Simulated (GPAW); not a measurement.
The system is Li2S.

```xyz
3
Lattice="0.0000 2.8445 2.8445 2.8445 0.0000 2.8445 2.8445 2.8445 0.0000" Properties=species:S:1:pos:R:3 pbc="T T T"
S     0.0000    0.0000    0.0000
Li    4.2668    4.2668    4.2668
Li    1.4223    1.4223    1.4223
```

```yaml
Program: GPAW 26.7.0
Task: relaxation of cell and atoms
Functional: PBEsol
Dispersion: D3(BJ)+ATM
Potentials_or_basis: PAW data sets generated in the run's folder for this functional
Cutoff: 800 eV
Basis: pw
k_mesh: 8 × 8 × 8
Occupations: fermi-dirac, width 0.05 eV
Spin: no spin polarisation
```

At the start: pressure -2.6 GPa; volume 15.34 Å³/atom.

Question: Where does the relaxation end?

Answer: Over 3 steps the energy falls by 7.8 meV/atom and the volume is 14.36 Å³/atom (-6.4 %); space group Fm-3m (No. 225, to 0.05 Å).

Step by step:
| step | energy change (eV) | largest force (eV/Å) | pressure (GPa) | volume (Å³) |
| --- | --- | --- | --- | --- |
| 1 | 0.0000 | 0.0000 | -2.60 | 46.03 |
| 2 | -0.0026 | 0.0000 | -2.47 | 45.87 |
| 3 | -0.0233 | 0.0000 | 0.18 | 43.07 |

Final structure:
```
CELL_PARAMETERS angstrom
0.00000 2.78206 2.78206
2.78206 0.00000 2.78206
2.78206 2.78206 0.00000
ATOMIC_POSITIONS crystal
S 0.00000 0.00000 0.00000
Li 0.75000 0.75000 0.75000
Li 0.25000 0.25000 0.25000
```

Caveat: the real-space grid changes only in steps as the cell moves.

The GPAW run behind this (3 atoms in its input) needed 43 s of wall time on one thread of Arm Neoverse V2. The host was shared with other jobs.
